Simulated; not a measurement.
A relaxed cell of Al3Cu is given with its symmetry left out. The cell was found from a structure generator's guess, not taken from experiment.

Theory: DFT PBE, scalar-relativistic, plane waves, PAW. Cutoff 420 eV, Γ-centred mesh, Gaussian smearing, no spin polarisation.

```
CELL_PARAMETERS angstrom
2.65083 -2.83171 0.00000
2.65083 2.83171 0.00000
0.00000 0.00000 4.59234
ATOMIC_POSITIONS crystal
Al 0.74331 0.74331 0.00000
Al 0.25669 0.25669 0.00000
Al 0.00000 0.00000 0.50000
Cu 0.50000 0.50000 0.50000
```

The zero of energy is the elements' standard structures at the same level; no fitted shifts are applied.

**Question.** Find its symmetry and describe it.

**Answer.** Cmmm (No. 65). Conventional cell: a = 5.302 Å, b = 5.663 Å, c = 4.592 Å. Around Al on a site of symmetry 2mm lie 6 Al at 2.58–2.83 Å and 2 Cu at 2.63 Å; Al on a site of symmetry mmm is surrounded by 2 Cu at 2.65 Å, 4 Al at 2.67 Å and 2 Cu at 2.83 Å; Cu is surrounded by 6 Al at 2.63–2.65 Å and 2 Al at 2.83 Å.

**Question.** What is its formation energy per atom?

**Answer.** +0.19 eV/atom. A positive value: parting into the elements would lower its energy.

**Question.** Is it a metal?

**Answer.** Yes, bands cross the Fermi level on the 12×12×10 mesh.

The last run used a 12×12×10 mesh (in the run's order of axes) for its 4-atom cell and Gaussian smearing of 0.10 eV. A structure relaxed within its symmetry needn't be a true minimum. Another cell of Al3Cu relaxed alike, in P4/mmm (a Materials Project cell), lies 278 meV/atom lower, so this cell isn't the stable form at this level.

Wall time of the runs with 4 atoms in the input, where recorded: PBE single point, 2.4 s; PBE cell relaxation (3 runs), 32 to 94 s each. They ran on one thread of Arm Neoverse V2. Launch command: `dft run input.yaml --threads 1 --pin off --max-ram 2560MiB --backend cpu --events-out ev --progress --plain --runs-dir out`. This isn't a like-for-like benchmark. The hosts were shared with other jobs. The program was a development build.
